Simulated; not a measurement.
**ThSi2: the effect of Hubbard term**

ThSi2:

```
Th Si
1.0
     3.98500    0.00000    0.00000
    -1.99250    3.45111    0.00000
     0.00000    0.00000    4.22000
Th Si
1 2
Direct
  0.00000 0.00000 0.00000
  0.66667 0.33333 0.50000
  0.33333 0.66667 0.50000
```

Alike in all runs:

```yaml
Program: an electronic-structure code
Task: single point
Functional: LDA
Potentials_or_basis: built-in PAW
Cutoff: "420 eV (not typed: the program's choice for these potentials)"
k_mesh: 8 × 8 × 6
Occupations: fermi-dirac, width 0.05 eV
Spin: no spin polarisation
Hubbard_projectors: ortho-atomic (the default)
Double_counting: fll (the default)
```

```tsv
Hubbard term	pressure (GPa)
none	1.4
Th f U = 2 eV	2.9
Th f U = 3 eV	3.7
Th f U = 4 eV	4.5
Th f U = 5 eV	5.4
Th f U = 6 eV	?
Th f U = 8 eV	7.7
```

Problem. What does the run with Hubbard term Th f U = 6 eV give?

Solution. Pressure 6.2 GPa.

Worked out: A straight line through the other rows of the pressure, of slope 0.794 GPa per eV, gives 6.1 GPa, against the run's 6.2.

Caveats: the PAW data sets come from PBE, with cores solved anew for the run's functional, which leaves a small shift of forces and pressure; the magnetic or orbital state may not be the lowest (some runs); U without spin polarisation on a metal has little footing (some runs); the U is typed as a test and isn't derived for this compound (some runs).

Wall time of the runs with 3 atoms in the input: LDA single point, 1.6 s; LDA+U single point (6 runs), 2.1 to 2.9 s each. They ran on 2 threads of Arm Neoverse V2. Launch command: `dft run input.yaml --threads 2 --pin off --max-ram 5632MiB --backend cpu --events-out ev --progress --plain --runs-dir out`. This isn't a like-for-like benchmark. The hosts were shared, so the times are rough. The program was a development build.
